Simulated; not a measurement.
# EuSe (Pm-3m): majority and minority states

The source of the geometry is a structure from the Materials Project; atoms and cell stay fixed.

Functional, mesh and filling: PBEsol, 9×9×9 k mesh, Fermi–Dirac smearing of 0.08 eV. LAPW is all-electron LAPW. Site moments are integrated in spheres about the atoms.

The input and its command:

```yaml
crystal:
  lattice:
    - [3.776022, 0.0, 0.0]
    - [0.0, 3.776022, 0.0]
    - [0.0, 0.0, 3.776022]
  atoms:
    - { symbol: Eu, position: [0.0, 0.0, 0.0], spin: 6.9 }
    - { symbol: Se, position: [0.5, 0.5, 0.5] }
magnetization:
  spin_polarized: true
kpoints:
  mp_grid: { grid: [9, 9, 9] }
scf:
  occupations: { method: fermi_dirac, width: 0.08 }
hamiltonian:
  xc: pbesol
  pseudopotentials: { kind: all_electron, lapw: { basis_error: 0.0005 } }
output:
  forces: true
  stress: true
  eigenvalues: false
  populations: true
  dos: { projected: true, de: 0.1, e_range: [-8, 5] }
```

Command: `dft run input.yaml --threads 1 --pin off --max-ram 3072MiB --backend cpu --events-out ev --progress --plain --runs-dir out`

Density of states, smoothed by a Gaussian of 0.15 eV:

```tsv
E − E_F (eV)	majority (states/eV/cell)	minority (states/eV/cell)
-7.00	0.00	0.00
-6.75	0.00	0.00
-6.50	0.00	0.00
-6.25	0.00	0.00
-6.00	0.00	0.00
-5.75	0.00	0.00
-5.50	0.03	0.00
-5.25	0.13	0.02
-5.00	0.26	0.13
-4.75	0.43	0.27
-4.50	0.93	0.52
-4.25	1.44	1.14
-4.00	1.10	1.45
-3.75	0.88	1.04
-3.50	0.78	0.87
-3.25	0.79	0.79
-3.00	0.78	0.80
-2.75	0.75	0.77
-2.50	0.90	0.80
-2.25	1.22	1.04
-2.00	1.16	1.33
-1.75	0.39	0.80
-1.50	0.05	0.20
-1.25	0.00	0.03
-1.00	0.04	0.00
-0.75	2.61	0.00
-0.50	15.24	0.00
-0.25	9.38	0.00
0.00	1.01	0.00
0.25	0.60	0.02
0.50	1.01	0.11
0.75	0.87	0.24
1.00	0.55	0.42
1.25	0.44	0.75
1.50	0.36	1.03
1.75	0.44	0.74
2.00	0.99	0.54
2.25	1.87	0.48
2.50	2.02	0.68
2.75	1.32	1.34
3.00	0.76	2.02
3.25	0.60	2.22
3.50	0.71	1.57
3.75	0.93	2.88
4.00	1.08	6.55
4.25	1.33	10.66
```

What spin moment does the cell carry?

7.00 μB. Site moments (μB): Eu1 7.00, Se2 -0.07.

Löwdin populations of d and f shells (filled inner shells left out):

| shell | up | down |
| --- | --- | --- |
| Eu1 5d | 0.87 | 0.65 |
| Eu1 4f | 6.85 | 0.03 |

Without U a semilocal functional puts the f levels too near the Fermi level, which can change moments and the order of magnetic states; site and cell moments are spin moments. Spin–orbit coupling is left out although heavy atoms are present. With open f shells a run can end in a state that isn't the lowest. None of this fixes the real material's magnetic order: only patterns that fit the cell were computed, at zero temperature, with a functional that can overstate moments.

The run behind this (2 atoms in its input) needed 42 s of wall time on one thread of Arm Neoverse V2, with a peak memory of 0.5 GiB. The host was shared, so the time is rough. The program was a development build.
